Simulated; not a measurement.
# InGaP2: a faulty run and its cure

Someone meant to compute InGaP2 with r2SCAN, plane waves and PAW and wrote this input.

```yaml
crystal:
  lattice:
    - [2.0273717651, 1.1705036343, 6.6343427726]
    - [-2.0273717651, 1.1705036343, 6.6343427726]
    - [0.0, -2.3410072687, 6.6343427726]
  atoms:
    - { symbol: In, position: [0.500247, 0.500247, 0.500247] }
    - { symbol: Ga, position: [0.000219, 0.000219, 0.000219] }
    - { symbol: P, position: [0.119575, 0.119575, 0.119575] }
    - { symbol: P, position: [0.629958, 0.629958, 0.629958] }
total_charge: -1
basis:
  ecutwfc: 500
kpoints:
  mp_grid: { grid: [12, 12, 12] }
hamiltonian:
  xc: r2scan
scf:
  occupations: { method: fixed }
output:
  forces: true
  stress: true
  eigenvalues: true
```

Command:

```bash
dft run input.yaml --threads 1 --pin off --max-ram 2560MiB --backend cpu --events-out ev --progress --plain --runs-dir out
```

Output, shortened:

```text
Error: inconsistent input (scf.occupations.method, magnetization): a σ = 0 step fill (method: fixed, or a smearing width below the step floor) cannot realise an odd electron count (37) without a locked total moment — the per-k integer fill puts the same N_el/2 bands in each spin channel …
```

Question: Why did this happen?

Answer: The fault is a charge on a gapped cell under fixed occupations. An odd number of electrons can't fill whole bands in two equal spin channels. The cure is a smearing, or a spin lock.

The change to the input:

```diff
 scf:
-  occupations: { method: fixed }
+  occupations: { method: gaussian, width: 0.05 }
```

Result of the mended run: a pressure of -0.63 GPa, a largest force of 0.435 eV/Å, no gap.

The mended run took 79 s on 1 thread of Oxide Virtual Turin-like Processor (Zen 5), on a shared host, peak memory 0.85 GiB.